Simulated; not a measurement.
**Alloying Si with C**

Method: DFT r2SCAN, scalar-relativistic, plane waves, PAW. Run with 500 eV cutoff, 8×6×6 k-mesh, Gaussian smearing of 0.02 eV, no spin polarisation.

Starting point, cell and atoms relaxed:

```
CELL_PARAMETERS angstrom
1.91595 -3.31853 0.00000
0.00000 0.00000 -6.34182
5.74786 3.31853 0.00000
ATOMIC_POSITIONS crystal
Si 0.50000 0.93691 0.16667
Si 0.00000 0.93691 0.66667
Si 0.00000 0.43691 0.33333
Si 0.50000 0.43691 0.83333
Si 0.50000 0.56309 0.16667
Si 0.00000 0.56309 0.66667
Si 0.00000 0.06309 0.33333
Si 0.50000 0.06309 0.83333
```

C takes some of the 8 Si sites (atoms counted from 1 in the order above); cell and atoms are relaxed within the symmetry of each ordered start. The mixing energy is per mixed site over the two end members in this structure and cell, which needn't be the stable phases, so a gain doesn't show that the mixture is stable. These are small ordered cells, not random alloys. Gaps are generalised Kohn–Sham gaps over the whole zone.

End members: Si at 20.16 Å³/atom and C at 5.66 Å³/atom.

Problem. Do Si and C mix with a gain or a cost in energy here?

Solution. With a cost in all cells computed: 155.8 meV/site at x = 0.125 (sites 2), 122.0 meV/site at x = 0.250 (sites 5 8), 659.1 meV/site at x = 0.500 (sites 2 4 7 8), 630.0 meV/site at x = 0.750 (sites 1 2 4 5 6 8).

Problem. How well does Vegard's rule hold for the volume?

Solution. The excess over the straight line is -5.56 % at x = 0.125, -11.55 % at x = 0.250, -14.45 % at x = 0.500, -10.12 % at x = 0.750.

Cost: 6 runs of about 51 core-minutes in all, on Intel Xeon Processor @ 2.50GHz (Skylake/Cascade Lake) (shared hosts).